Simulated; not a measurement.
Runs of the program on InRh. The structure is cubic, space group Pm-3m (No. 221). Conventional cell: a = 3.196 Å, b = 3.196 Å, c = 3.196 Å, α = 90.00°, β = 90.00°, γ = 90.00°. In (site symmetry m-3m) is surrounded by 8 Rh at 2.77 Å. Around Rh (site symmetry m-3m) lie 8 In at 2.77 Å.

```csv
task,level,k mesh,cutoff (eV),q mesh,points for each segment of the path,mesh quality,V0 of scaled cells (Å³/atom),B0 (GPa)
equation of state,PBEsol,8 × 8 × 8,420,-,-,not flagged,(a),174
equation of state,LDA,8 × 8 × 8,420,-,-,not flagged,15.78,190
equation of state,r2SCAN,8 × 8 × 8,500,-,-,not flagged,16.44,171
equation of state,PBE0,4 × 4 × 4,420,-,-,coarse,(c),(b)
```

Alike in all rows: potentials or basis built-in PAW; no spin polarisation; cell as given; smearing fermi-dirac 0.05 eV.

Task: Fill in the values left out.

Result: (a) 16.21; (b) 170; (c) 16.43.

Caveats: some runs use coarse meshes; the PAW data sets were made with another functional, which shifts forces and pressure a little (some runs).

Run times: 4 timed runs behind this (inputs of 2 atoms) took 24 s to 5.9 min of wall time each, on 2 threads of Intel Xeon at 2.5 GHz (Skylake/Cascade Lake). For example: LDA equation of state, 24 s; PBE0 equation of state, 5.9 min. Each time covers all that its run computed. The hosts were shared, and the program was a development build.
